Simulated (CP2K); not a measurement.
The system is YN.

```xyz
2
Lattice="3.7448 0.0000 0.0000 1.8724 3.2431 0.0000 1.8724 1.0810 3.0576" Properties=species:S:1:pos:R:3 pbc="T T T"
Y     0.0000    0.0000    0.0000
N     1.8724    1.0810    0.7644
```

The cell comes from a database or a generator and needn't be the stable form of this composition.

| Quantity | Value |
| --- | --- |
| Program | CP2K 2026.2 |
| Task | single point |
| Functional | PBE |
| Potentials or basis | POTENTIAL_UZH Y GTH-PBE-q11, N GTH-PBE-q5; TZVP-MOLOPT-PBE-GTH basis |
| Density cutoff | 6123 eV |
| k mesh | 9 × 9 × 9 |
| Occupations | fermi-dirac, width 0.05 eV |
| Spin | no spin polarisation |

On this cell: pressure -0.7 GPa; largest force zero by symmetry; band gap on the k mesh 2.12 eV, indirect (least direct gap 2.33 eV).

The same run follows on a disturbed copy (atoms moved at random, drawn with an rms of 0.05 Å):

```xyz
2
Lattice="3.7448 0.0000 0.0000 1.8724 3.2431 0.0000 1.8724 1.0810 3.0576" Properties=species:S:1:pos:R:3 pbc="T T T"
Y     0.0172    0.0070   -0.0267
N     1.8791    1.1024    0.7522
```

What changes?

The energy moves by +1.0 meV/atom; pressure -0.7 GPa; largest force 0.179 eV/Å; band gap on the k mesh 2.11 eV, indirect (least direct gap 2.31 eV).

Forces on the atoms (eV/Å):
```
Y   -0.078  0.112  0.115
N    0.077 -0.114 -0.114
```

Stress tensor (GPa, compression positive):
```
-1.21  0.21  0.15
 0.21 -0.63 -0.22
 0.15 -0.22 -0.27
```

Caveats: an odd mesh through Γ misses points on the zone boundary, where band edges often lie; the basis of atomic orbitals isn't converged, which shifts pressures, moduli and gaps.

Of two timed runs behind this (PBE single point; inputs of 2 atoms), the shorter took 94 s of wall time and the longer 2.1 min, on one thread of Intel Xeon 6975P-C (Granite Rapids) or Intel Xeon Platinum 8375C (Ice Lake). Launch command: `OMP_NUM_THREADS=1 cp2k.psmp -i yn_scf.inp -o yn_scf.out`. The hosts were shared with other jobs.
